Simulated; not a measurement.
# Does TiPb2O4 in I4/mmm form from PbO and TiO2?

Plane-wave DFT with scalar-relativistic PAW potentials, cutoff 420 eV, Γ-centred meshes chosen by cell and gap, Gaussian smearing with energies taken to zero width. Every cell was relaxed (cell and atoms) in a run of its own, within the symmetry of its start. Functional: PBE.

The ternary relaxed to I4/mmm, 7 atoms in the computed cell, a = 3.935 Å, c = 13.004 Å; sites (symmetry × multiplicity) Ti 4/mmm × 2, Pb 4mm × 4, O 4mm × 4 + mmm. × 4.

Total energies hold large constants for each element; a whole number of eV per atom of each element is taken off below, which cancels in a balanced reaction.

| compound | lowest structure computed | structures tried | V (Å³/atom) | gap on mesh (eV) | E (eV per formula unit, common shift removed) |
| --- | --- | --- | --- | --- | --- |
| TiPb2O4 | I4/mmm | 1 | 14.39 | 1.43 | -13.5025 |
| PbO | P4/nmm | 8 | 22.87 | 1.77 | -2.5736 |
| TiO2 | I4_1/amd | 8 | 11.66 | 2.14 | -8.7499 |

Balance the reaction and work out its energy at 0 K.

The balance is 2 PbO + TiO2 → TiPb2O4. ΔE = 0.395 eV per formula unit, 56 meV/atom, and the volume changes by -20.4 %. This form of the ternary lies above these binaries, so at 0 K it is at best metastable, by at least this much. The ternary is denser, so pressure favours it: ΔE/ΔV with rigid cells gives about 2 GPa, a scale only, since the binaries may first turn into denser forms of their own. Against the elements it is bound by 1.88 eV/atom, 33 times the size of this reaction energy: the binaries together are bound more strongly still, and stability is decided by the small difference. A lower form of a binary that wasn't tried would raise the value, and a lower form of the ternary would lower it.

Spin-orbit coupling is left out, which matters for the bands of heavy elements. Each cell of PbO holds layers, and where no dispersion correction was added their binding is poorly described. For Tl, Pb and Bi spin-orbit coupling shifts energies too.

Time and hardware: 6 timed runs behind this took 3.5 s to 1.7 min of wall time each (median 31 s), on 1 to 4 threads of Arm Neoverse V2 or Intel Xeon Platinum 8488C (Sapphire Rapids), where recorded. Launch command of the longest: `dft run input.yaml --threads 2 --pin off --max-ram 7168MiB --backend cpu --events-out ev --progress --plain --runs-dir out`. Some hosts were shared, and the program was a development build.
